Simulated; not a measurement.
**InGaAs₂: dependence on the functional**

Method: plane-wave DFT with PAW. The atoms stay where they are, in a cell that isn't relaxed at these levels; pressure is positive in compression.

```
In Ga As
1.0
     2.11442    1.22076    6.90051
    -2.11442    1.22076    6.90051
     0.00000   -2.44152    6.90051
In Ga As
1 1 2
Direct
  0.62486 0.62486 0.62486
  0.12479 0.12479 0.12479
  0.00475 0.00475 0.00475
  0.49560 0.49560 0.49560
```

```
occupation rule : Gaussian smearing, 0.1 eV
spin treatment  : unpolarised
```

```
functional mesh cutoff (eV) gap on mesh (eV) P (GPa) largest force (eV/Å)
    r2SCAN  12×12×12          500             metal     -2.4                 0.070
       LDA  12×12×12          420             metal     -4.3                 0.033
       PBE  12×12×12          420             metal     -0.1                 0.058
    PBEsol  12×12×12          420             metal     -2.7                 0.042
```

Rough cost on one shared core, as a multiple of the first run's: LDA 0.6, PBE 0.5, PBEsol 0.6.

The bands only touch here, so at this level the crystal is a zero-gap semiconductor or semimetal, not an ordinary metal; spin–orbit coupling, left out, can open or move such a gap.

Cost: 4 runs of about 6 core-minutes in all, on Oxide Virtual Turin-like Processor (Zen 5) (shared hosts).